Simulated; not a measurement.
# Mn3Si (Fm-3m): further runs

Runs on Mn3Si. Level: PBE. Tasks: single point.

Program: an electronic-structure code. These are calculated values, not measurements. Logs are shortened: lines on timing, memory, paths and dates and some standing lists are left out, and cuts for length are marked.

## 1. The crystal as given

The structure is cubic, space group Fm-3m (No. 225). The conventional cell has a = 5.722 Å, b = 5.722 Å, c = 5.722 Å, α = 90.00°, β = 90.00°, γ = 90.00°. Mn (site symmetry -43m) is surrounded by 4 Mn at 2.48 Å and 4 Si at 2.48 Å. Mn (site symmetry m-3m) is surrounded by 8 Mn at 2.48 Å. Around Si (site symmetry m-3m) lie 8 Mn at 2.48 Å.

## 2. Single point, PBE, collinear spin, ferromagnetic start, 11.01 Å³/atom (volume scaled by 0.94)

File input.yaml:

```yaml
crystal:
  lattice:
    - [0.0, 2.802595857, 2.802595857]
    - [2.802595857, 0.0, 2.802595857]
    - [2.802595857, 2.802595857, 0.0]
  atoms:
    - { symbol: Mn, position: [0.75, 0.75, 0.75], spin: 4.0 }
    - { symbol: Mn, position: [0.25, 0.25, 0.25], spin: 4.0 }
    - { symbol: Mn, position: [0.5, 0.5, 0.5], spin: 4.0 }
    - { symbol: Si, position: [0.0, 0.0, 0.0] }
kpoints:
  mp_grid: { grid: [8, 8, 8] }
scf:
  occupations: { method: fermi_dirac, width: 0.05 }
hamiltonian:
  xc: pbe
  pseudopotentials: { kind: all_electron, lapw: { basis_error: 0.001 } }
magnetization:
  spin_polarized: true
output:
  forces: true
  stress: true
  eigenvalues: true
```

Potentials or basis: all-electron LAPW, scalar-relativistic.

The run is started by

```sh
$ dft run input.yaml --threads 4 --pin off --max-ram 12288MiB --backend cpu --events-out ev --progress --plain --runs-dir out
```

What it wrote:

```text
Warning: RAYON_NUM_THREADS=4 ignored (pool sized by the plan → 4); use --threads N
LAPW: plane waves up to 9.164 Å⁻¹, error target 1.0e-3 eV per atom; small_component_spin mean_spin; Si in spheres of 1.214 Å, 12 of its electrons in bands, Dirac shells []; Mn in spheres of 1.214 Å, 15 of its electrons in bands, Dirac shells [] (how accurate: hamiltonian.pseudopotentials.lapw.basis_error, Limitations)
Engine: dft, aarch64-unknown-linux-gnu
Pseudopotentials: kind: all_electron
Pseudopotential: Mn, LAPW, valence charge 15, lapw/all_electron/scalar/gaussian/Mn, Koelling and Harmon's equation, gaussian nucleus
Pseudopotential: Si, LAPW, valence charge 12, lapw/all_electron/scalar/gaussian/Si, Koelling and Harmon's equation, gaussian nucleus
Functional definition: PBE
  parameter kappa = 0.804
  parameter beta = 0.06672455060314922
  exchange = pbe_x(kappa = kappa, mu = beta*pi^2/3)
  correlation = pbe_c(beta = beta)
Crystal: 4 atoms, lattice volume = 44.026 Å³
Basis set: ecut = 319.92690474233564 eV, 537 PW (Γ), exchange–correlation at level 2
Bands: 42, of which v1, the nominal top of the filled ones, is band 29 counted from 1 (28 counted from 0)
Symmetry: 48 space group operations
Space group: Fm-3m (ITA 225), of the structure as read, at distance tolerance 3.5e-5 Å
Magnetic group: BNS 225.116 (UNI 1618), of the structure as read, at distance tolerance 3.5e-5 Å
k-points: 29 of 512
Non-local potential: Mn, projectors of the file, none
Non-local potential: Si, projectors of the file, none
Initial density: superposition of atomic densities (chi_scale 0.1, normalization cell)
Starting moments: Σ|m| = 12 μB on 3 of 4 sites
Initial wavefunctions: plane waves of lowest kinetic energy (no species holds an atomic orbital)
Functional: x = pbe(κ = 0.804, μ = 0.2195149727645171), c = pbe(β = 0.06672455060314922)
iter 1 solved again at ethr=3.40e-4 eV; its pass at ethr=1.00e-1 eV (dr2=1.94e-1 eV) is discarded
SCF iter   1: F=—  HF=-102480.330297 eV  |F-HF|=—  |Δ(HF+E_count)|=         —  Δρ=1.24e-1 (↑1.24e-1 ↓1.21e-1)  dr2=1.94e-1  dr2_m=6.01e0  M=3.559 μB ∫|m|=3.805 μB  β_m=0.30  ethr=3.40e-4  ⟨swp⟩=2.9  Hψ=16234  notcnv=0
Mixer restart at iter 1: flushing history
preconditioner: auto → Kerker (q_TF=auto, 2.848 Å⁻¹)  [metal: Δε(μ)=0.018 eV  Ē_g=8.837 eV  σ=0.050 eV  W_gap=0.09  n_scr=14 (ndim 8)  ℏωp=28.0 eV  f_vac=0.000  D(μ)=3.87/eV (n_scr^D=58)]
spin=Collinear: Kerker preconditioning applied to the charge; magnetization (m = ρ↑ − ρ↓) channel mixes plain (no charge-response kernel on spin).
SCF iter   2: F=—  HF=-102479.004642 eV  |F-HF|=—  |Δ(HF+E_count)|=    1.33e0  Δρ=9.20e-2 (↑8.81e-2 ↓9.20e-2)  dr2=1.86e-1  dr2_m=3.24e0  M=3.290 μB ∫|m|=3.528 μB  β_m=0.65  ethr=3.40e-4  ⟨swp⟩=2.6  Hψ=7425  notcnv=0
SCF iter   3: F=—  HF=-102478.707420 eV  |F-HF|=—  |Δ(HF+E_count)|=   2.97e-1  Δρ=3.02e-2 (↑3.02e-2 ↓1.09e-2)  dr2=8.21e-1  dr2_m=4.42e-2  M=2.472 μB ∫|m|=2.539 μB  β_m=0.47  ethr=3.26e-4  ⟨swp⟩=3.0  Hψ=8438  notcnv=0
iter 4 solved again at ethr=1.22e-5 eV; its pass at ethr=3.26e-4 eV (dr2=6.95e-3 eV) is discarded
SCF iter   4: F=—  HF=-102477.900828 eV  |F-HF|=—  |Δ(HF+E_count)|=   8.07e-1  Δρ=7.01e-3 (↑7.01e-3 ↓5.53e-3)  dr2=6.94e-3  dr2_m=1.37e-2  M=2.347 μB ∫|m|=2.434 μB  β_m=0.69  ethr=1.22e-5  ⟨swp⟩=2.0  Hψ=12434  notcnv=0
SCF iter   5: F=—  HF=-102477.940975 eV  |F-HF|=—  |Δ(HF+E_count)|=         —  Δρ=1.15e-2 (↑1.15e-2 ↓8.19e-3)  dr2=9.72e-3  dr2_m=3.88e-2  M=2.054 μB ∫|m|=2.162 μB  β_m=0.69  ethr=1.22e-5  ⟨swp⟩=3.0  Hψ=7530  notcnv=0
the basis was enlarged: its passes take 2.4 MiB over the memory plan, 4 of 4 planned eigensolver slots
SCF iter   6: F=—  HF=-102477.948448 eV  |F-HF|=—  |Δ(HF+E_count)|=   7.47e-3  Δρ=9.96e-3 (↑9.96e-3 ↓8.95e-3)  dr2=8.86e-4  dr2_m=3.59e-2  M=1.827 μB ∫|m|=2.164 μB  β_m=0.85  ethr=1.22e-5  ⟨swp⟩=2.1  Hψ=6516  notcnv=0
SCF iter   7: F=—  HF=-102478.017817 eV  |F-HF|=—  |Δ(HF+E_count)|=   6.94e-2  Δρ=1.66e-2 (↑1.66e-2 ↓9.66e-3)  dr2=4.39e-2  dr2_m=6.78e-2  M=1.366 μB ∫|m|=3.150 μB  β_m=0.92  ethr=1.55e-6  ⟨swp⟩=3.0  Hψ=8125  notcnv=0  recentre
SCF iter   8: F=-102477.918101 eV  HF=-102478.009783 eV  |F-HF|=9.17e-2  |Δ(HF+E_count)|=   8.03e-3  Δρ=1.32e-2 (↑1.24e-2 ↓1.32e-2)  dr2=3.36e-3  dr2_m=6.51e-2  M=1.298 μB ∫|m|=3.173 μB  β_m=0.93  ethr=1.55e-6  ⟨swp⟩=3.0  Hψ=7544  notcnv=0
SCF iter   9: F=-102477.896294 eV  HF=-102477.993700 eV  |F-HF|=9.74e-2  |Δ(HF+E_count)|=   1.61e-2  Δρ=8.00e-3 (↑8.00e-3 ↓2.73e-3)  dr2=1.83e-2  dr2_m=1.14e-2  M=1.060 μB ∫|m|=3.818 μB  β_m=0.17  ethr=1.55e-6  ⟨swp⟩=3.2  Hψ=7810  notcnv=0  recentre
SCF iter  10: F=-102477.917925 eV  HF=-102477.999895 eV  |F-HF|=8.20e-2  |Δ(HF+E_count)|=   6.20e-3  Δρ=8.88e-3 (↑8.88e-3 ↓7.84e-3)  dr2=6.43e-3  dr2_m=2.70e-2  M=1.150 μB ∫|m|=3.389 μB  β_m=0.15  ethr=1.55e-6  ⟨swp⟩=3.0  Hψ=7956  notcnv=0
SCF iter  11: F=-102477.984760 eV  HF=-102477.985822 eV  |F-HF|=1.06e-3  |Δ(HF+E_count)|=   1.41e-2  Δρ=1.57e-3 (↑1.20e-3 ↓1.57e-3)  dr2=7.26e-4  dr2_m=6.98e-4  M=1.030 μB ∫|m|=3.915 μB  β_m=0.57  ethr=1.55e-6  ⟨swp⟩=3.0  Hψ=7512  notcnv=0
SCF iter  12: F=-102477.972175 eV  HF=-102478.054609 eV  |F-HF|=8.24e-2  |Δ(HF+E_count)|=   6.88e-2  Δρ=1.88e-2 (↑1.80e-2 ↓1.88e-2)  dr2=8.78e-4  dr2_m=1.37e-1  M=1.004 μB ∫|m|=4.396 μB  β_m=0.57  ethr=1.27e-6  ⟨swp⟩=3.1  Hψ=8265  notcnv=0  recentre
SCF iter  13: F=-102477.985966 eV  HF=-102477.986361 eV  |F-HF|=3.95e-4  |Δ(HF+E_count)|=   6.82e-2  Δρ=1.65e-3 (↑1.65e-3 ↓1.61e-3)  dr2=6.94e-5  dr2_m=1.06e-3  M=1.030 μB ∫|m|=3.932 μB  β_m=0.78  ethr=1.27e-6  ⟨swp⟩=3.1  Hψ=8096  notcnv=0
SCF iter  14: F=-102477.985314 eV  HF=-102477.989365 eV  |F-HF|=4.05e-3  |Δ(HF+E_count)|=   3.00e-3  Δρ=4.22e-3 (↑4.22e-3 ↓4.17e-3)  dr2=1.49e-5  dr2_m=7.09e-3  M=1.015 μB ∫|m|=4.109 μB  β_m=0.78  ethr=1.22e-7  ⟨swp⟩=3.1  Hψ=7598  notcnv=0
SCF iter  15: F=-102477.986255 eV  HF=-102477.986358 eV  |F-HF|=1.02e-4  |Δ(HF+E_count)|=   3.01e-3  Δρ=6.63e-4 (↑6.63e-4 ↓6.04e-4)  dr2=3.16e-6  dr2_m=1.62e-4  M=1.025 μB ∫|m|=3.976 μB  β_m=0.76  ethr=2.61e-8  ⟨swp⟩=3.6  Hψ=7795  notcnv=0
SCF iter  16: F=-102477.986291 eV  HF=-102477.986294 eV  |F-HF|=3.46e-6  |Δ(HF+E_count)|=   6.34e-5  Δρ=4.12e-5 (↑2.66e-5 ↓4.12e-5)  dr2=2.86e-6  dr2_m=1.62e-7  M=1.023 μB ∫|m|=3.994 μB  β_m=0.70  ethr=5.55e-9  ⟨swp⟩=3.0  Hψ=7246  notcnv=0
SCF iter  17: F=-102477.986294 eV  HF=-102477.986294 eV  |F-HF|=1.23e-7  |Δ(HF+E_count)|=   1.05e-8  Δρ=1.60e-5 (↑1.25e-5 ↓1.60e-5)  dr2=6.31e-7  dr2_m=1.10e-8  M=1.023 μB ∫|m|=3.995 μB  β_m=0.85  ethr=5.01e-9  ⟨swp⟩=2.0  Hψ=6497  notcnv=0
SCF iter  18: F=-102477.986294 eV  HF=-102477.986294 eV  |F-HF|=5.91e-8  |Δ(HF+E_count)|=   1.31e-8  Δρ=7.89e-6 (↑7.89e-6 ↓5.96e-6)  dr2=1.03e-7  dr2_m=8.97e-9  M=1.023 μB ∫|m|=3.996 μB  β_m=0.92  ethr=1.11e-9  ⟨swp⟩=2.0  Hψ=6497  notcnv=0
SCF iter  19: F=-102477.986294 eV  HF=-102477.986294 eV  |F-HF|=2.89e-8  |Δ(HF+E_count)|=  5.38e-10  Δρ=2.44e-6 (↑1.68e-6 ↓2.44e-6)  dr2=1.07e-8  dr2_m=9.45e-11  M=1.023 μB ∫|m|=3.996 μB  β_m=0.91  ethr=1.81e-10  ⟨swp⟩=2.0  Hψ=6497  notcnv=0
SCF iter  20: F=-102477.986294 eV  HF=-102477.986294 eV  |F-HF|=1.93e-8  |Δ(HF+E_count)|=   4.05e-9  Δρ=1.41e-6 (↑1.41e-6 ↓1.17e-6)  dr2=4.35e-9  dr2_m=1.41e-11  M=1.023 μB ∫|m|=3.996 μB  ethr=1.88e-11  ⟨swp⟩=2.0  Hψ=6497  notcnv=0
SCF 1 converged in 20 iterations: F = -102477.986294 eV  dr2 = 4.35e-9
at 2 of the mixer's solves, the last at iteration 8, it left a direction of its history that read negative out of its fit and stepped the other way along it
WARN: the starting moments were not kept: 2 of 3 ended reversed and 1 kept their direction, counting a site from 0.1 μB. The largest reversed, site 1 (counted from 0, in the order of the report's site_moments_mub), started with +4.0 μB and closes at -7.2e-1 μB in its sphere. The net magnetisation is 1.0e0 μB in size, at most 0.1 of the 12 μB that the starting moments add up to as vectors. The SCF closed on another magnetic arrangement than the starting moments describe; that does not show which of the two is lower. To try another start: change the starting moments (crystal.atoms[].spin, magnetization.per_species, magnetization.initial_magnetization, or on a non-collinear deck that types none of these the spinor_matrix: blocks that start its atoms; where the total moment is fixed, keep their sum and leave initial_magnetization as it is; typed ones take the place of any that the run laid by itself, positive ones on a crystal's lanthanoids without a Hubbard term where scf.initial_density.shell_occupations: [] is typed); see also scf.mixing.spin_hold.
SCF converged after 20 iterations
Magnetization: 1.0233 μB (29.0116 up, 27.9884 down)
Absolute magnetization: 3.9956 μB (∫|ρ↑−ρ↓|)
Spin contamination: 1.2077 ħ² per cell (⟨S²⟩ above its minimum at these occupations)
Per-site moments (μB) at R_I (Å): [(-0.7184056671062216, 1.2135595862680533), (-0.7184056671062216, 1.2135595862680533), (2.406554826116521, 1.2135595862680533), (0.03310292091059619, 1.2135595862680533)]
Free energy (F): -102477.986294 eV
Harris-Foulkes:  -102477.986294 eV  (|F-HF|=1.93e-8)
Internal energy: -102477.962643 eV  (E = F + TS)
E sigma→0 (E₀):  -102477.974469 eV
Entropy (-TS):   -0.023651 eV (-5.913 meV/atom)
Fermi energy:    19.279639 eV
--- Per-component energies (eV) ---
  E_band       = -1117.026848
  E_kinetic    = 103703.363077
  E_xc         = -4843.525728
  E_electrostatic = -201337.799991  (all electrons and nuclei)
  E_smearing   = -0.023651  (= −TS)
  E_closure    = 0.000000  (closes the sum)
  E_atoms      = -102443.065844  (free atoms, spherical and without spin; not in F)
  Σ components = -102477.986294   (vs F -102477.986294, Δ=0.00e0)
  Basis errors (estimates in eV, not in F): energy 1.9e-4 per atom: plane waves 1.7e-4 (8.9e-5 summed), levels above the bands 2.0e-106, relativity 1.1e-8, radial functions 1.6e-5, core shells 3.7e-8; eigenvalues (radial functions only) 9.2e-7; not estimated: angular momenta, meshes, grids; target (lapw.basis_error) 1.0e-3; muffin-tin radii Si 1.214 Å, Mn 1.214 Å
--- Forces (eV/Å), atoms counted from 1 ---
  atom   1  Mn    -0.00000000    -0.00000000    -0.00000000
  atom   2  Mn    -0.00000000     0.00000000     0.00000000
  atom   3  Mn     0.00000000    -0.00000000     0.00000000
  atom   4  Si    -0.00000000     0.00000000     0.00000000
  max |Σ_I F_I| component: 1.85e-17 eV/Å
--- Stress (GPa, compression-positive) ---
        4.301454       0.000000      -0.000000
        0.000000       4.301454       0.000000
       -0.000000       0.000000       4.301454
  P = ⅓ Tr σ = 4.3015 GPa (43.015 kbar)
--- Band table (eV; the first three rows and the last of 58) ---
  k-point 0 ↑: bands = ["-114.5003", "-70.5431", "-70.5431", "-70.5431", "-61.1150", "-59.2793", "-59.2484", "-29.8862", "-29.8862", "-29.8862", "-28.1156", "-28.1156", "-28.1156", "-27.9934", "-27.9934", "-27.9934", "7.9134", "15.1266", "15.1266", "15.4266", "15.4266", "15.4266", "16.6823", "16.6823", "16.6823", "19.2387", "19.2387", "20.0708", "20.0708", "20.0708", "20.6427", "20.6427", "23.3598", "24.3583", "24.3583", "24.3583", "25.6098", "25.6098", "25.6098", "29.2714", "29.2714", "29.2714"]
  k-point 1 ↑: bands = ["-114.5003", "-70.5432", "-70.5431", "-70.5431", "-61.1145", "-59.2785", "-59.2498", "-29.8875", "-29.8875", "-29.8865", "-28.1106", "-28.1106", "-28.1074", "-28.0027", "-27.9974", "-27.9974", "8.1323", "14.9095", "14.9095", "15.1505", "15.8307", "15.8307", "16.6020", "16.6697", "16.6697", "19.2028", "19.2028", "19.7893", "19.8733", "19.8733", "20.6170", "20.6170", "23.3197", "24.1185", "24.2879", "24.2879", "25.5058", "25.6575", "25.6575", "28.9068", "28.9068", "29.8978"]
  k-point 2 ↑: bands = ["-114.5003", "-70.5432", "-70.5431", "-70.5431", "-61.1133", "-59.2759", "-59.2536", "-29.8905", "-29.8905", "-29.8867", "-28.0967", "-28.0967", "-28.0880", "-28.0250", "-28.0085", "-28.0085", "8.7526", "14.3715", "14.7608", "14.7608", "16.4049", "16.4049", "16.4233", "16.7296", "16.7296", "19.0809", "19.0809", "19.3954", "19.4932", "19.4932", "20.4339", "20.4339", "22.0344", "23.9923", "24.1811", "24.1811", "25.4632", "25.4632", "26.7588", "29.0970", "29.0970", "30.4769"]
  k-point 28 ↓: bands = ["-114.4862", "-70.5267", "-70.5267", "-70.5267", "-60.0104", "-60.0104", "-58.4784", "-28.9066", "-28.8630", "-28.8163", "-28.8163", "-28.7259", "-28.7258", "-27.2743", "-27.2743", "-27.2527", "10.7303", "13.9466", "13.9466", "15.2736", "16.1297", "17.1374", "17.1374", "17.4576", "17.7407", "17.7407", "18.3417", "18.5636", "20.2801", "20.2801", "20.6402", "20.6402", "20.7925", "20.8587", "21.1172", "26.3682", "27.3764", "27.8668", "27.8668", "31.8586", "32.7476", "32.7476"]
```

Run time: 27 s. Hardware: 4 threads of Arm Neoverse V1, shared host; peak memory 0.68 GiB.

What came out:

| Quantity | Value |
| --- | --- |
| Free energy | -102477.9863 eV |
| Pressure | 4.3 GPa |
| Band gap on the k mesh | none (metal or under the smearing width) |
| Net moment | 1.02 μB per cell |
| Absolute moment | 4.00 μB per cell |
| Site moments | Mn -0.72, +2.41; Si +0.03 μB |

Caveat: the starting moments weren't kept.

## 3. Single point, PBE, collinear spin, ferromagnetic start, 11.24 Å³/atom (volume scaled by 0.96)

input.yaml: that of step 2 with these lines changed.

```diff
@@ -2,5 +2,5 @@
   lattice:
-    - [0.0, 2.802595857, 2.802595857]
-    - [2.802595857, 0.0, 2.802595857]
-    - [2.802595857, 2.802595857, 0.0]
+    - [0.0, 2.8223330979, 2.8223330979]
+    - [2.8223330979, 0.0, 2.8223330979]
+    - [2.8223330979, 2.8223330979, 0.0]
   atoms:
```

Potentials or basis: all-electron LAPW, scalar-relativistic.

The run is started by

```sh
$ dft run input.yaml --threads 4 --pin off --max-ram 12288MiB --backend cpu --events-out ev --progress --plain --runs-dir out
```

It took 26 s on 4 threads of Arm Neoverse V1, shared host; peak memory 0.68 GiB.

It converged, with:

```yaml
Free_energy: -102477.9978 eV
Pressure: -0.3 GPa
Band_gap_on_the_k_mesh: none (metal or under the smearing width)
Net_moment: 1.02 μB per cell
Absolute_moment: 4.21 μB per cell
Site_moments: Mn -0.77, +2.50; Si +0.04 μB
```

Caveat: the starting moments weren't kept.

## 4. Single point, PBE, collinear spin, ferromagnetic start, 11.47 Å³/atom (volume scaled by 0.98)

input.yaml: that of step 3 with these lines changed.

```diff
@@ -2,5 +2,5 @@
   lattice:
-    - [0.0, 2.8223330979, 2.8223330979]
-    - [2.8223330979, 0.0, 2.8223330979]
-    - [2.8223330979, 2.8223330979, 0.0]
+    - [0.0, 2.8417980792, 2.8417980792]
+    - [2.8417980792, 0.0, 2.8417980792]
+    - [2.8417980792, 2.8417980792, 0.0]
   atoms:
```

The run is started by

```sh
$ dft run input.yaml --threads 4 --pin off --max-ram 12288MiB --backend cpu --events-out ev --progress --plain --runs-dir out
```

Wall time 28 s (4 threads of Arm Neoverse V1, shared host); peak memory 0.68 GiB.

It converged, with:

* Free energy: -102477.9838 eV
* Pressure: -4.4 GPa
* Band gap on the k mesh: none (metal or under the smearing width)
* Net moment: 1.01 μB per cell
* Absolute moment: 4.39 μB per cell
* Site moments: Mn -0.82, +2.59; Si +0.04 μB

Caveat: the starting moments weren't kept.

## 5. Single point, PBE, collinear spin, ferromagnetic start, 11.71 Å³/atom

input.yaml: that of step 4 with these lines changed.

```diff
@@ -2,5 +2,5 @@
   lattice:
-    - [0.0, 2.8417980792, 2.8417980792]
-    - [2.8417980792, 0.0, 2.8417980792]
-    - [2.8417980792, 2.8417980792, 0.0]
+    - [0.0, 2.861, 2.861]
+    - [2.861, 0.0, 2.861]
+    - [2.861, 2.861, 0.0]
   atoms:
```

The run is started by

```sh
$ dft run input.yaml --threads 4 --pin off --max-ram 12288MiB --backend cpu --events-out ev --progress --plain --runs-dir out
```

Run time: 22 s. Hardware: 4 threads of Arm Neoverse V1, shared host; peak memory 0.68 GiB.

The run converged. Its results:

- Free energy: -102477.9470 eV
- Pressure: -8.1 GPa
- Band gap on the k mesh: none (metal or under the smearing width)
- Net moment: 1.01 μB per cell
- Absolute moment: 4.57 μB per cell
- Site moments: Mn -0.86, +2.67; Si +0.04 μB

Caveat: the starting moments weren't kept.

## 6. Single point, PBE, collinear spin, ferromagnetic start, 11.94 Å³/atom (volume scaled by 1.02)

input.yaml: that of step 5 with these lines changed.

```diff
@@ -2,5 +2,5 @@
   lattice:
-    - [0.0, 2.861, 2.861]
-    - [2.861, 0.0, 2.861]
-    - [2.861, 2.861, 0.0]
+    - [0.0, 2.8799475721, 2.8799475721]
+    - [2.8799475721, 0.0, 2.8799475721]
+    - [2.8799475721, 2.8799475721, 0.0]
   atoms:
```

Potentials or basis: all-electron LAPW, scalar-relativistic.

The run is started by

```sh
$ dft run input.yaml --threads 4 --pin off --max-ram 12288MiB --backend cpu --events-out ev --progress --plain --runs-dir out
```

Run time: 30 s. Hardware: 4 threads of Arm Neoverse V1, shared host; peak memory 0.69 GiB.

The run converged. Its results:

```
Free energy            : -102477.8896 eV
Pressure               : -11.4 GPa
Band gap on the k mesh : none (metal or under the smearing width)
Net moment             : 1.00 μB per cell
Absolute moment        : 4.73 μB per cell
Site moments           : Mn -0.90, +2.74; Si +0.05 μB
```

Caveat: the starting moments weren't kept.

## 7. Single point, PBE, collinear spin, ferromagnetic start, 12.18 Å³/atom (volume scaled by 1.04)

input.yaml: that of step 6 with these lines changed.

```diff
@@ -2,5 +2,5 @@
   lattice:
-    - [0.0, 2.8799475721, 2.8799475721]
-    - [2.8799475721, 0.0, 2.8799475721]
-    - [2.8799475721, 2.8799475721, 0.0]
+    - [0.0, 2.8986490543, 2.8986490543]
+    - [2.8986490543, 0.0, 2.8986490543]
+    - [2.8986490543, 2.8986490543, 0.0]
   atoms:
```

The run is started by

```sh
$ dft run input.yaml --threads 4 --pin off --max-ram 12288MiB --backend cpu --events-out ev --progress --plain --runs-dir out
```

Run time: 21 s. Hardware: 4 threads of Arm Neoverse V1, shared host; peak memory 0.69 GiB.

It converged, with:

| Property | Result |
| --- | --- |
| Free energy | -102477.8142 eV |
| Pressure | -14.3 GPa |
| Band gap on the k mesh | none (metal or under the smearing width) |
| Net moment | 1.00 μB per cell |
| Absolute moment | 4.89 μB per cell |
| Site moments | Mn -0.95, +2.82; Si +0.05 μB |

Caveat: the starting moments weren't kept.

## 8. Single point, PBE, collinear spin, ferromagnetic start, 12.41 Å³/atom (volume scaled by 1.06)

input.yaml: that of step 7 with these lines changed.

```diff
@@ -2,5 +2,5 @@
   lattice:
-    - [0.0, 2.8986490543, 2.8986490543]
-    - [2.8986490543, 0.0, 2.8986490543]
-    - [2.8986490543, 2.8986490543, 0.0]
+    - [0.0, 2.9171122849, 2.9171122849]
+    - [2.9171122849, 0.0, 2.9171122849]
+    - [2.9171122849, 2.9171122849, 0.0]
   atoms:
```

The run is started by

```sh
$ dft run input.yaml --threads 4 --pin off --max-ram 12288MiB --backend cpu --events-out ev --progress --plain --runs-dir out
```

Run time: 34 s. Hardware: 4 threads of Arm Neoverse V1, shared host; peak memory 0.68 GiB.

The run converged. Its results:

```
Free energy            : -102477.7228 eV
Pressure               : -16.9 GPa
Band gap on the k mesh : none (metal or under the smearing width)
Net moment             : 1.00 μB per cell
Absolute moment        : 5.05 μB per cell
Site moments           : Mn -0.99, +2.89; Si +0.05 μB
```

Caveat: the starting moments weren't kept.

## 9. For comparison

An earlier run on the cell as given: functional PBE; potentials or basis all-electron LAPW, scalar-relativistic; cutoff 305 eV (chosen from the basis error); basis error allowed 0.001 eV/atom; k mesh 8 × 8 × 8; occupations fermi-dirac, width 0.05 eV; collinear spin, ferromagnetic start; starting moments [4.0, 4.0, 4.0, 0.0] μB.

- Pressure: -8.1 GPa
- Band gap on the k mesh: none (metal or under the smearing width)
- Net moment: 1.01 μB per cell
- Absolute moment: 4.57 μB per cell
- Site moments: Mn -0.86, +2.67; Si +0.04 μB
